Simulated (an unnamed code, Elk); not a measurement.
**Band structure of YbO**

```yaml
crystal:
  lattice:
    - [0.00000, 2.43000, 2.43000]
    - [2.43000, 0.00000, 2.43000]
    - [2.43000, 2.43000, 0.00000]
  atoms:
    - { symbol: Yb, position: [0.00000, 0.00000, 0.00000] }
    - { symbol: O, position: [0.50000, 0.50000, 0.50000] }
```

Atoms are numbered in the order listed.

The conventional cell has a = 4.860 Å, b = 4.860 Å, c = 4.860 Å, α = 90.00°, β = 90.00°, γ = 90.00°. Around Yb (atom 1) lie 6 O at 2.43 Å. Around O (atom 2) lie 6 Yb at 2.43 Å.

The geometry is COD entry 9008772, unchecked; take it as a test cell.

Where the f shell is localised, expect the real compound to differ from this run without U.

Spin–orbit coupling is left out, though it moves levels of the heavy atoms by tenths of an eV or more.

The calculation used Elk 11.2.3 with local patches, DFT, PBE, all-electron APW+lo, Dirac cores, scalar-relativistic bands.

Settings: a Γ-centred 10×10×10 k mesh, Fermi–Dirac smearing of 0.0816 eV, R·Kmax = 8 on the mean sphere radius, lmax = 10, no spin polarisation; the unnamed code's LAPW agrees with Elk's plain run of this crystal in finding no gap (where the two part, Elk's levels and gaps are left out).

Points in fractions of the reciprocal vectors of this cell: Γ (0, 0, 0), X (0.5, 0, 0.5), U (0.625, 0.25, 0.625), K (0.375, 0.375, 0.75), L (0.5, 0.5, 0.5), W (0.5, 0.25, 0.75). The path runs Γ–X–U–K–Γ–L–W–X. Energies are in eV from the Fermi level; (×n) counts levels within 4 meV of each other, which need not be degenerate by symmetry.

Is there a gap?

None at this level of theory (metallic, semimetallic, or a small gap that the functional closes).

List the levels between -20 and 10 eV at the symmetry points.


Γ: -19.92, -4.53 (×3), -0.70, -0.65, -0.40 (×3), -0.18 (×3), 2.45 (×3), 4.89 (×2)
X: -19.65, -5.23, -4.68 (×2), -0.91, -0.55, -0.52, -0.49 (×2), -0.45, -0.26 (×2), 4.41, 6.98, 7.10, 8.13 (×2), 9.39
U: -19.26, -5.73, -5.22, -5.13, -0.63, -0.55, -0.54, -0.49, -0.47, -0.44, -0.35, 1.08, 4.51, 5.69, 7.06, 8.09, 8.60
K: -19.26, -5.73, -5.22, -5.13, -0.63, -0.55, -0.54, -0.49, -0.47, -0.44, -0.35, 1.08, 4.51, 5.69, 7.06, 8.09, 8.60
L: -18.60, -7.26, -5.64 (×2), -0.64, -0.58 (×2), -0.43 (×2), -0.43, -0.39, 3.00, 4.74, 5.57 (×2), 9.21 (×2)
W: -19.23, -5.80, -5.15 (×2), -0.58 (×2), -0.51 (×2), -0.45, -0.43, -0.42, 2.45 (×2), 5.59, 8.15, 8.25, 8.71

Wall-clock with 2 atoms in the input: unnamed code, 47 s on one thread (processor not recorded). Time covers all that its run computed. Some hosts were shared with other jobs. The unnamed code was a development build.
